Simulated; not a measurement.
# AlAs: the effect of target pressure

The system is AlAs.

```
As Al
1.0
     0.00000    2.83040    2.83040
     2.83040    0.00000    2.83040
     2.83040    2.83040    0.00000
As Al
1 1
Direct
  0.75000 0.75000 0.75000
  0.00000 0.00000 0.00000
```

Alike in all runs:

- Program: an electronic-structure code
- Task: relaxation of cell and atoms
- Functional: PBEsol
- Potentials or basis: all-electron LAPW, scalar-relativistic
- Basis error allowed: 0.001 eV/atom
- k mesh: 8 × 8 × 8
- Occupations: fermi-dirac, width 0.05 eV
- Spin: no spin polarisation

Each run relaxes the cell or the atoms first.

| target pressure | relaxed volume (Å³/atom) | gap on the mesh (eV) |
| --- | --- | --- |
| 0 GPa | 22.84 | 1.34 |
| 5 GPa | ? | ? |
| 10 GPa | 20.46 | 1.14 |
| 20 GPa | 18.93 | 0.97 |
| 30 GPa | 17.81 | 0.82 |

Q: What does the run with target pressure 5 GPa give?

A: Relaxed volume 21.49 Å³/atom; gap on the mesh 1.23 eV.

Worked out: In Murnaghan's law V^(-B') rises as a straight line in P. The other rows fit best with B' = 3.7, V0 = 22.84 Å³/atom and B0 = 73 GPa, which gives 21.50 Å³/atom at 5 GPa, against the run's 21.49. A parabola through the other rows of the gap on the mesh, of slope -0.0198 eV per GPa there, gives 1.24 eV, against the run's 1.23.

Caveats: the volume moved by over 15 % (some runs).

A k mesh can miss the band edges.

Runs at the PBE level aren't shown here.

Time and hardware: 5 timed runs behind this (PBEsol cell relaxation; inputs of 2 atoms) took 22 to 41 s of wall time each (median 33 s), on one thread of Arm Neoverse V1. Launch command: `dft run input.yaml --threads 1 --pin off --max-ram 3072MiB --backend cpu --events-out ev --progress --plain --runs-dir out`. The hosts were shared, and the program was a development build.
